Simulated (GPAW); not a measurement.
The system is InGaN2.

```
In Ga N
1.0
     3.39929    0.00000    0.00000
    -1.69964    2.94387    0.00000
     0.00000    0.00000    5.55161
In Ga N
1 1 2
Cartesian
  0.0000 0.0000 5.5427
  1.6996 0.9813 2.7500
  0.0000 0.0000 3.3433
  1.6996 0.9813 0.8084
```

The cell comes from a database or a generator and needn't be the stable form of this composition.

Base run:

* Program: GPAW 26.7.0
* Functional: PBEsol
* Potentials or basis: PAW data sets generated in the run's folder for this functional
* Cutoff: 600 eV
* Basis: pw
* k mesh: 7 × 7 × 4
* Occupations: fermi-dirac, width 0.05 eV
* Spin: no spin polarisation

Its results: band gap on the k mesh 0.17 eV, direct; pressure -8.5 GPa; largest force 0.573 eV/Å.

**Question.** The run is repeated on the same cell with these changes: functional from PBEsol to LDA; potentials or basis from PAW data sets generated in the run's folder for this functional to the program's PAW data sets (release 1.2.1) made for this functional. What comes out?

**Answer.** Band gap on the k mesh 0.21 eV, direct; pressure -13.2 GPa; largest force 0.565 eV/Å.

Caveats: the cutoff is short for stress and forces, so pressures can be off by a GPa or more; spin-orbit coupling is left out, which moves the levels of the heavy elements.

Wall times with 4 atoms in the input: LDA single point, 10 s on one thread of Intel Xeon 6975P-C (Granite Rapids); PBEsol single point, 38 s on one thread of Arm Neoverse N1. This isn't a like-for-like benchmark. The hosts were shared, so the times are rough.
